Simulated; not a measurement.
**A run on AlPO4**

```yaml
crystal:
  lattice:
    - [5.1133435699, 0.0, 0.0]
    - [-2.5566717849, 4.4282854298, 0.0]
    - [0.0, 0.0, 11.25435508]
  atoms:
    - { symbol: Al, position: [0.5, 0.5, 0.1666666667] }
    - { symbol: Al, position: [0.0, 0.5, 0.8333333333] }
    - { symbol: Al, position: [0.5, 0.0, 0.5] }
    - { symbol: P, position: [0.5, 0.0, 0.0] }
    - { symbol: P, position: [0.5, 0.5, 0.6666666667] }
    - { symbol: P, position: [0.0, 0.5, 0.3333333333] }
    - { symbol: O, position: [0.77312001, 0.57912793, 0.74404649] }
    - { symbol: O, position: [0.80600792, 0.57912793, 0.25595351] }
    - { symbol: O, position: [0.22687999, 0.42087207, 0.74404649] }
    - { symbol: O, position: [0.42087207, 0.19399208, 0.0773798233] }
    - { symbol: O, position: [0.42087207, 0.22687999, 0.5892868433] }
    - { symbol: O, position: [0.80600792, 0.22687999, 0.4107131567] }
    - { symbol: O, position: [0.19399208, 0.42087207, 0.25595351] }
    - { symbol: O, position: [0.19399208, 0.77312001, 0.4107131567] }
    - { symbol: O, position: [0.77312001, 0.19399208, 0.9226201767] }
    - { symbol: O, position: [0.57912793, 0.77312001, 0.5892868433] }
    - { symbol: O, position: [0.57912793, 0.80600792, 0.0773798233] }
    - { symbol: O, position: [0.22687999, 0.80600792, 0.9226201767] }
kpoints:
  mp_grid: { grid: [5, 5, 2] }
scf:
  max_iter: 60
hamiltonian:
  xc: pbe
  pseudopotentials: { kind: paw }
output:
  forces: true
  stress: true
  populations: true
  efg:
    quadrupole_moments_barn: { Al: 0.1466, O: -0.02558 }
    contact_densities: true
```

```sh
dft run input.yaml --threads 1 --pin off --max-ram 2560MiB --backend cpu --events-out ev --progress --plain --runs-dir out
```

(1) What happens when this input is run?

Answers

(1) The input was rejected before any iteration. The input holds no occupation method. The program says:

```
Error: YAML parse error: `scf.occupations.method` is required: fixed only where the cell keeps a band gap throughout the run, explicit beside scf.occupations.values (under evaluate: without them), else a smearing such as fermi_dirac (scf.occupations.width is optional; its entry in the input reference gives the default)
```

Against a sound input the change was `scf.occupations`: {method: fermi_dirac, width: 0.02} → not typed; `scf.max_iter`: not typed → 60.

With the sound settings the run converges and gives V_zz (10²¹ V/m²) Al 1.24 (η 0.51), P 0.73 (η 0.53), O 10.73 (η 0.05). At this cell the PBE pressure is 6 GPa, so with PBE the cell would grow if it were relaxed. The entry's cell may itself be off. The largest force is 0.6 eV/Å, so the atoms aren't at the calculated equilibrium and relaxing them would move these values.
